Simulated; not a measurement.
**AlN: the effect of functional**

AlN:

```
CELL_PARAMETERS angstrom
3.15397 0.00000 0.00000
-1.57698 2.73141 0.00000
0.00000 0.00000 5.04655
ATOMIC_POSITIONS crystal
Al 0.66667 0.33333 0.50000
Al 0.33333 0.66667 0.00000
N 0.66667 0.33333 0.88000
N 0.33333 0.66667 0.38000
```

The cell isn't the ideal one: volume scaled by 1.04.

Alike in all runs:

- Program: an electronic-structure code
- Task: single point
- Potentials or basis: all-electron LAPW, scalar-relativistic
- Basis error allowed: 0.002 eV/atom
- k mesh: 10 × 10 × 6
- Occupations: fermi-dirac, width 0.05 eV
- Spin: no spin polarisation

```tsv
functional	cutoff	gap on the mesh (eV)	pressure (GPa)	largest force (eV/Å)
LDA	337 eV (chosen from the basis error)	?	?	?
PBEsol	336 eV (chosen from the basis error)	3.81	-7.2	0.10
r2SCAN	336 eV (chosen from the basis error)	4.53	-8.4	0.09
```

What does the run with functional LDA give?

gap on the mesh 3.90 eV; pressure -11.6 GPa; largest force 0.09 eV/Å.

A k mesh can miss the band edges.

Runs at the PBE level aren't shown here.

Wall-clock times with 4 atoms in the input: PBEsol single point, 20 s; r2SCAN single point, 22 s; LDA single point, 23 s. They ran on 2 threads of AMD EPYC 7R43 (Zen 3). This isn't a like-for-like benchmark. The hosts were shared with other jobs. The program was a development build.
